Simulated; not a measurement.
Space group P-3m1 (No. 164). a = 4.553 Å, b = 4.553 Å, c = 4.943 Å, α = 90.00°, β = 90.00°, γ = 120.00°
```tsv
atom	site	symmetry	x	y	z
Ba	1b	-3m.	0.0000	0.0000	0.5000
Ga	2d	3m.	0.6667	0.3333	0.0299
H	2d	3m.	0.6667	0.3333	0.3740
```

Equation of state of this BaGa2H2 structure (not necessarily the ground state), with shape and atoms relaxed at each volume where symmetry leaves them free. It has no gap at any of these volumes. Method: DFT PBE, scalar-relativistic, plane waves, PAW.

Plane waves to 420 eV, a k mesh through Γ of 12×12×6 on the computed 5-atom cell and Gaussian smearing (0.10 eV); no spin polarisation.

| V (Å³/atom) | E − E(largest V) (meV/atom) | P (GPa) |
| --- | --- | --- |
| 15.614 | 20.64 | 6.40 |
| 16.146 | 2.73 | 4.43 |
| 16.679 | -9.13 | 2.74 |
| 17.211 | -15.73 | 1.28 |
| 17.743 | -17.86 | 0.03 |
| 18.276 | -16.12 | -1.05 |
| 18.808 | -11.05 | -1.97 |
| 19.518 | 0.00 | -2.99 |

Q: Fit a third-order Birch–Murnaghan equation, E = E0 + (9V0B0/16)·[(x − 1)³B0' + (x − 1)²(6 − 4x)] with x = (V0/V)^(2/3), to E(V).

A: V0 = 17.76 Å³/atom, B0 = 38 GPa, B0' = 4.1.

Spin-orbit coupling is left out, which matters for the bands of heavy elements.

The cell was found by a structure search, and a cell as deposited in COD relaxes into it.

Timing: 4 of the runs behind this (PBE cell relaxation; inputs of 5 atoms) took 43 to 63 s of wall time each, on one thread of Arm Neoverse V2. Launch command: `dft run input.yaml --threads 1 --pin off --max-ram 2560MiB --backend cpu --events-out ev --progress --plain --runs-dir out`. The hosts were shared, so the times are rough. The program was a development build.
